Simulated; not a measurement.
# ZrS (Fm-3m), random displacements

Theory: DFT PBE, scalar-relativistic, plane waves, PAW. Cutoff 300 eV, Γ-centred 6×6×6 k-points, Gaussian smearing of 0.15 eV. The mesh is coarse. The cutoff lies under the one recommended for these potentials. No spin polarisation. Energies are free energies at this smearing, counted from the undisturbed cell; pressure is positive in compression.

Zero of the scan (as given, not relaxed at this level, and it needn't be the usual structure):

```
Zr S
1.0
     5.25000    0.00000    0.00000
     0.00000   -5.25000    0.00000
     0.00000    0.00000   -5.25000
Zr S
4 4
Direct
  0.00000 0.50000 0.50000
  0.50000 0.00000 0.50000
  0.50000 0.50000 0.00000
  0.00000 0.00000 0.00000
  0.50000 0.00000 0.00000
  0.00000 0.50000 0.00000
  0.00000 0.00000 0.50000
  0.50000 0.50000 0.50000
```

The atoms are displaced (Å, in the unstrained cell):

```csv
atom,ux,uy,uz
Zr1,-0.015,-0.109,0.013
Zr2,-0.008,0.070,-0.026
Zr3,0.060,-0.009,0.042
Zr4,0.033,-0.012,0.017
S5,-0.056,-0.011,-0.041
S6,-0.015,0.010,-0.057
S7,-0.006,-0.011,0.000
S8,0.006,0.072,0.053
```

The cell is not strained.

**Question.** What are the energy change, the stress and the forces?

**Answer.** ΔE = 3.2 meV/atom; stress (xx, yy, zz, yz, xz, xy; compression positive) (-1.54, -0.05, -1.27, 0.05, -0.01, -0.02) GPa.
| atom | Fx (eV/Å) | Fy | Fz |
| --- | --- | --- | --- |
| Zr1 | 0.05 | 0.14 | -0.58 |
| Zr2 | 0.08 | 0.42 | -0.32 |
| Zr3 | -0.27 | -0.33 | 0.36 |
| Zr4 | -0.55 | 0.38 | 0.14 |
| S5 | 0.54 | 0.02 | 0.08 |
| S6 | 0.42 | -0.02 | 0.43 |
| S7 | -0.06 | -0.64 | 0.06 |
| S8 | -0.21 | 0.04 | -0.17 |

Cost: 1 run of about 0.66 core-minutes, on Arm Neoverse V2 (shared hosts).